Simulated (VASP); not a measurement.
A run of VASP 6.6.1 is set up as follows.

INCAR

```
PREC = Accurate
ENCUT = 520
EDIFF = 1E-7
ISMEAR = 0
SIGMA = 0.05
LREAL = False
LASPH = True
NELM = 100
ALGO = Fast
ISIF = 2
LWAVE = False
LCHARG = False
GGA = PE
IVDW = 12
NBANDS = 20
```

File KPOINTS:

```
regular mesh
0
Gamma
  9 9 9
```

Contents of POSCAR:

```
ScHO2
1.0
    1.6165890435      0.9333381194      4.5309241552
   -1.6165890435      0.9333381194      4.5309241552
    0.0000000000     -1.8666762389      4.5309241552
Sc H O
1 1 2
Direct
   -0.0331058289     -0.0331058289     -0.0331058289
    0.5000000000      0.5000000000      0.5000000000
    0.5897010000      0.5897010000      0.5897010000
    0.4102990000      0.4102990000      0.4102990000
```

Potentials or basis: VASP PAW PBE potentials, release 64 (Sc_sv, H, O).

Run with:

```sh
$ cat potpaw_PBE.64/Sc_sv/POTCAR potpaw_PBE.64/H/POTCAR potpaw_PBE.64/O/POTCAR > POTCAR
$ mpirun -np 1 vasp_std > vasp.out
```

Question: Estimate the band gap on the k mesh.

Answer: 2.87 eV, indirect (least direct gap 3.48 eV).

Question: Estimate the largest force.

Answer: 5.569 eV/Å.

Stress tensor (GPa, compression positive):
```
 12.82   0.00   0.00
  0.00  12.82   0.00
  0.00   0.00 -14.76
```

Caveat: an odd mesh through Γ misses points on the zone boundary, where band edges often lie; forces of over 1 eV/Å show positions far from the minimum, so gaps and moduli don't describe the material at rest.

Time and hardware: the PBE+D3(BJ) single point behind this (4 atoms in its input) took 1.8 min on one MPI rank of AMD EPYC 9R45 (Zen 5). The host was shared, so the time is rough.
